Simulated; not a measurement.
LaGaO3 (started from an entry of an open crystallographic database) at its r2SCAN geometry, run in a PAW code at 2 levels of theory. No spin polarisation and no zero-point or thermal motion.

The r2SCAN input:
```yaml
crystal:
  lattice:
    - [2.7654071756, 1.5966085772, 4.4504290934]
    - [-2.7654071756, 1.5966085772, 4.4504290934]
    - [0.0, -3.1932171545, 4.4504290934]
  atoms:
    - { symbol: La, position: [0.25, 0.25, 0.25] }
    - { symbol: La, position: [0.75, 0.75, 0.75] }
    - { symbol: Ga, position: [0.0, 0.0, 0.0] }
    - { symbol: Ga, position: [0.5, 0.5, 0.5] }
    - { symbol: O, position: [0.8110576058, 0.6889423942, 0.25] }
    - { symbol: O, position: [0.25, 0.8110576058, 0.6889423942] }
    - { symbol: O, position: [0.6889423942, 0.25, 0.8110576058] }
    - { symbol: O, position: [0.1889423942, 0.3110576058, 0.75] }
    - { symbol: O, position: [0.75, 0.1889423942, 0.3110576058] }
    - { symbol: O, position: [0.3110576058, 0.75, 0.1889423942] }
kpoints:
  mp_grid: { grid: [6, 6, 6] }
  band_path:
    path:
      - [0.0, 0.0, 0.0]
      - [0.5, 0.5, 0.5]
      - [0.7475304494, 0.2524695506, 0.5]
      - [0.5, -0.2524695506, 0.2524695506]
      - [0.5, 0.0, 0.0]
      - [0.3762347753, -0.3762347753, 0.0]
      - [0.6237652247, 0.0, 0.3762347753]
      - [0.5, 0.0, 0.5]
      - [0.0, 0.34375, -0.34375]
    npoints: 1
hamiltonian:
  xc: r2scan
scf:
  occupations: { method: fixed }
  n_extra_bands: 6
output:
  forces: true
  stress: true
  eigenvalues: true
```

Main results, then, where recorded, the levels near the gap in eV from the Fermi energy (columns number the bands from 0), one row a point of the path (Γ, T, H₂, H₀, L, S₀, S₂, F, Γ–S₀ (0.91)):
```
Crystal: 10 atoms, lattice volume = 117.899 Å³
Symmetry: 12 space group operations
Space group: R-3c (ITA 167)
```
```
Basis set: ecut = 500 eV, 2993 PW (Γ)
k-points: 32 of 216
SCF 1 converged in 7 iterations: F = -23535.435131 eV  dr2 = 2.43e-8
Free energy (F): -23535.435131 eV
Fermi energy:    10.945725 eV
--- Forces (eV/Å), atoms counted from 1 ---
  atom   1  La      0.00000      0.00000      0.00000
  atom   2  La      0.00000      0.00000      0.00000
  atom   3  Ga      0.00000      0.00000      0.00000
  atom   4  Ga      0.00000      0.00000      0.00000
  atom   5  O     -0.00008      0.00000      0.00000
  atom   6  O       0.00004    -0.00007      0.00000
  atom   7  O       0.00004      0.00007      0.00000
  atom   8  O       0.00008      0.00000      0.00000
  atom   9  O     -0.00004      0.00007      0.00000
  atom  10  O     -0.00004    -0.00007      0.00000
--- Stress (GPa, compression-positive) ---
        0.002851       0.000000       0.000000
        0.000000       0.002851       0.000000
        0.000000       0.000000      -0.013551
  P = ⅓ Tr σ = -0.0026 GPa (-0.026 kbar)
```
```tsv
band_38	band_39	band_40	band_41	band_42	band_43	band_44
-0.322	-0.204	-0.204	-0.143	4.444	4.922	4.922
-0.609	-0.609	-0.609	-0.609	5.332	5.332	5.342
-0.690	-0.690	-0.431	-0.431	5.268	5.268	5.336
-0.690	-0.690	-0.431	-0.431	5.268	5.268	5.336
-0.444	-0.444	-0.148	-0.148	5.229	5.229	5.273
-0.833	-0.777	-0.702	-0.004	5.238	5.263	5.299
-0.833	-0.777	-0.702	-0.004	5.238	5.263	5.299
-0.850	-0.764	-0.279	-0.018	5.237	5.250	5.276
-0.901	-0.750	-0.727	0.000	5.239	5.262	5.303
```

With r2SCAN the valence top lies at Γ–S₀ (0.91 of the way from Γ) and the conduction bottom at Γ, 4.44 eV higher; the smallest vertical gap, at Γ, is 4.59 eV.

**Question.** Another run on the same cell gave
```
Basis set: ecut = 420 eV, 2265 PW (Γ)
k-points: 13 of 64
SCF 1 stopped early in 2 iterations: F = -23482.408807 eV  dr2 = 4.21e-4
SCF 2 stopped early in 8 iterations: F = -23491.916052 eV  dr2 = 1.01e-5
hybrid outer 1: dexx = +6.956e-2 eV, tail = 2.34e-4 eV
SCF 3 converged in 6 iterations: F = -23491.912916 eV  dr2 = 2.76e-10
hybrid outer 2: dexx = +4.727e-6 eV, tail = 6.58e-8 eV, Δε = 3.04e-3 eV, ΔF = 1.39e-2 eV/Å
SCF 4 converged in 2 iterations: F = -23491.912915 eV  dr2 = 5.07e-10
hybrid outer 3: dexx = +2.216e-9 eV, tail = 1.19e-9 eV, Δε = 6.44e-5 eV, ΔF = 3.71e-5 eV/Å
Free energy (F): -23491.912915 eV
Fermi energy:    10.173152 eV
--- Forces (eV/Å), atoms counted from 1 ---
  atom   1  La      0.00000      0.00000      0.00000
  atom   2  La      0.00000      0.00000      0.00000
  atom   3  Ga      0.00000      0.00000      0.00000
  atom   4  Ga      0.00000      0.00000      0.00000
  atom   5  O       0.08477      0.00000      0.00000
  atom   6  O     -0.04238      0.07341      0.00000
  atom   7  O     -0.04238    -0.07341      0.00000
  atom   8  O     -0.08477      0.00000      0.00000
  atom   9  O       0.04238    -0.07341      0.00000
  atom  10  O       0.04238      0.07341      0.00000
--- Stress (GPa, compression-positive) ---
       -1.106651       0.000000       0.000000
        0.000000      -1.106651       0.000000
        0.000000       0.000000      -0.962125
  P = ⅓ Tr σ = -1.0585 GPa (-10.585 kbar)
```
```tsv
band_38	band_39	band_40	band_41	band_42	band_43	band_44
-0.302	-0.160	-0.160	-0.109	5.495	6.072	6.072
-0.602	-0.602	-0.602	-0.602	7.350	7.350	7.350
-0.677	-0.677	-0.438	-0.438	7.510	7.510	7.650
-0.677	-0.677	-0.438	-0.438	7.510	7.510	7.650
-0.420	-0.420	-0.129	-0.129	7.202	7.202	7.249
-0.861	-0.789	-0.684	0.018	7.411	7.506	7.648
-0.861	-0.789	-0.684	0.018	7.411	7.506	7.648
-0.867	-0.791	-0.228	0.000	7.534	7.560	7.579
-0.915	-0.756	-0.738	0.023	7.314	7.475	7.630
```
Which level of theory gave it?

**Answer.** It is HSE06, judged by the exchange loop and the size of the gap (a near hybrid could fit too), on 4×4×4; the blocks that differ from the first input, but for the band path:
```yaml
kpoints:
  mp_grid: { grid: [4, 4, 4] }
hamiltonian:
  xc: hse06
```
The HSE06 gap is indirect, 5.47 eV (Γ–S₀ (0.91 of the way from Γ) to Γ), below the direct gap of 5.60 eV at Γ. With the atoms held, the mean pressure is -1.1 GPa (compression positive). (The program warns that its thresholds are loose for a hybrid's stress.)

Small level splittings and stresses of the hybrids carry the error of their coarser meshes.

Totals of different functionals can't be compared.

Spin-orbit coupling is left out.

Run times: 5 timed runs behind this (inputs of 10 atoms) needed 8.5 to 70 s of wall time each (median 33 s), on 2 threads of AMD EPYC 7R13 (Zen 3), plus one NVIDIA H100 GPU for one of the runs. Among them: r2SCAN single point, 11 s on 2 threads; r2SCAN relaxation, 56 s on 2 threads; HSE06 single point, 70 s on one NVIDIA H100 GPU, with 2 threads. Each time covers all that its run computed. The hosts were shared, so the times are rough. The program was a development build.
